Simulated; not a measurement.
# A run on Hf$_{2}$S that went wrong

Someone meant to compute Hf$_{2}$S with PBE, plane waves and PAW and wrote this input.

```yaml
crystal:
  lattice:
    - [3.3742737662, 0.0, 0.0]
    - [-1.6871368831, 2.9222068008, 0.0]
    - [0.0, 0.0, 11.71740703]
  atoms:
    - { symbol: Hf, position: [0.6666666667, 0.3333333333, 0.89981164] }
    - { symbol: Hf, position: [0.3333333333, 0.6666666667, 0.39981164] }
    - { symbol: Hf, position: [0.6666666667, 0.3333333333, 0.60018836] }
    - { symbol: Hf, position: [0.3333333333, 0.6666666667, 0.10018836] }
    - { symbol: S, position: [0.0, 0.0, 0.75] }
    - { symbol: S, position: [0.0, 0.0, 0.25] }
basis:
  ecutwfc: 420
kpoints:
  mp_grid: { grid: [12, 12, 4] }
hamiltonian:
  xc: pbe
scf:
  occupations: { method: gaussian, width: 0.1 }
  max_iter: 2
  convergence: { accept_max_iter: true }
  initial_density: { chi_scale: 0, normalization: atom }
output:
  forces: true
  stress: true
  eigenvalues: true
```

Command:

```bash
dft run input.yaml --threads 1 --pin off --max-ram 2560MiB --backend cpu --events-out ev --progress --plain --runs-dir out
```

The program printed (HF is the Harris–Foulkes energy, dr2 the density residual in eV):

```text
Warning: output.stress: scf.convergence.accept_max_iter lets an SCF close with its threshold on dr2 unmet. What such a close leaves in the stress no threshold then bounds, and a free energy that looks settled does not show it. To mend it, remove scf.convergence.accept_max_iter
Pseudopotential: Hf, paw, valence charge 26, recommended cutoff 420 eV (normal)
Pseudopotential: S, paw, valence charge 6, recommended cutoff 420 eV (normal)
Crystal: 6 atoms, lattice volume = 115.537 Å³
Basis set: ecut = 420 eV, 2271 PW (Γ), exchange–correlation on 48×48×160 points (8 copies of the dense FFT grid, shifted against one another)
Bands: 70, of which v1, the nominal top of the filled ones, is band 58 counted from 1 (57 counted from 0)
Symmetry: 24 space group operations
Space group: P63/mmc (ITA 194), of the structure as read, at distance tolerance 4.9e-5 Å
k-points: 57 of 576
Initial density: superposition of atomic densities
SCF iter   1: HF=-64696.618454 eV  Δρ=4.08e-2  dr2=3.25e0
SCF iter   2: F=-64695.087477 eV  HF=-64696.148770 eV  Δρ=2.65e-2  dr2=1.59e0
stopped at the declared iteration budget: scf.max_iter = 2 spent with dr2 = 1.6e0 eV against the standard gate 1.0e-7 eV (scf.convergence.accept_max_iter; the run is reported unconverged — every observable carries the unconverged density's error)
SCF 1 stopped at its iteration budget after 2 iterations (unconverged): F = -64695.087477 eV  dr2 = 1.59e0
SCF stopped at the declared iteration budget after 2 iterations (unconverged)
Free energy (F): -64695.087477 eV
E sigma→0 (E₀):  -64695.081275 eV
Entropy (-TS):   -0.012403 eV (-2.067 meV/atom)
Fermi energy:    18.587212 eV
--- Forces (eV/Å), atoms counted from 1 ---
  atom   1  Hf    -0.00000000     0.00000000     0.34839782
  atom   2  Hf    -0.00000000     0.00000000     0.34839782
  atom   3  Hf    -0.00000000     0.00000000    -0.34839782
  atom   4  Hf     0.00000000     0.00000000    -0.34839782
  atom   5  S      0.00000000     0.00000000     0.00000000
  atom   6  S      0.00000000    -0.00000000     0.00000000
--- Stress (GPa, compression-positive) ---
        4.183726      -0.000000       0.000000
        0.000000       4.183726      -0.000000
        0.000000      -0.000000       2.604186
  P = ⅓ Tr σ = 3.6572 GPa (36.572 kbar)
```

Problem. Why did this happen?

Solution. The fault is an unconverged density accepted at the iteration limit. The numbers come from a density that isn't self-consistent. The cure is a higher limit and no acceptance.

Fix (which also takes the starting density of the reference run):

```diff
 scf:
-  max_iter: 2
-  convergence: { accept_max_iter: true }
-  initial_density: { chi_scale: 0, normalization: atom }
```

With the mended input the run converges and gives a pressure of 2.19 GPa, a largest force of 0.086 eV/Å, no gap.

The mended run took 31 s on 1 thread of Intel(R) Xeon(R) Platinum 8259CL CPU @ 2.50GHz (Skylake/Cascade Lake), on a shared host, peak memory 0.63 GiB.